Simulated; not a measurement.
Write the native input for the program that does the following.

| Property | Result |
| --- | --- |
| Task | single point |
| Functional | PBE |
| Potentials or basis | built-in PAW |
| Cutoff | 420 eV (not typed: the program's choice for these potentials) |
| k mesh | 8 × 8 × 8 |
| Occupations | gaussian, width 0.022 eV |
| Spin | no spin polarisation |

GaSe:

```xyz
4
Lattice="1.8871 1.0895 8.7047 -1.8871 1.0895 8.7047 0.0000 -2.1790 8.7047" Properties=species:S:1:pos:R:3 pbc="T T T"
Se    0.0000    0.0000   15.0411
Se    0.0000    0.0000   19.7859
Ga    0.0000    0.0000   24.9008
Ga    0.0000    0.0000    1.2225
```

Measurements of this composition are mostly on another form, of space group No. 187.

The input as run:

input.yaml

```yaml
crystal:
  lattice:
    - [1.8870902652, 1.0895120726, 8.7046986292]
    - [-1.8870902652, 1.0895120726, 8.7046986292]
    - [0.0, -2.1790241452, 8.7046986292]
  atoms:
    - { symbol: Se, position: [0.57597467, 0.57597467, 0.57597467] }
    - { symbol: Se, position: [0.75767237, 0.75767237, 0.75767237] }
    - { symbol: Ga, position: [0.95353952, 0.95353952, 0.95353952] }
    - { symbol: Ga, position: [0.04681344, 0.04681344, 0.04681344] }
hamiltonian:
  xc: pbe
  pseudopotentials: { kind: paw }
kpoints:
  mp_grid: { grid: [8, 8, 8] }
scf:
  occupations: { method: gaussian, width: 0.022 }
output:
  forces: true
  stress: true
  eigenvalues: true
```

Potentials or basis: built-in PAW.

Run with:

```console
$ dft run input.yaml --threads 2 --pin off --max-ram 5632MiB --backend cpu --events-out ev --progress --plain --runs-dir out
```

Results of the run:

- Pressure: 1.9 GPa
- Largest force: 0.279 eV/Å
- Band gap on the k mesh: 1.34 eV, direct

It took 8.9 s on 2 threads of Intel(R) Xeon(R) Processor @ 2.70GHz, with other jobs on the host, peak memory 0.49 GiB.
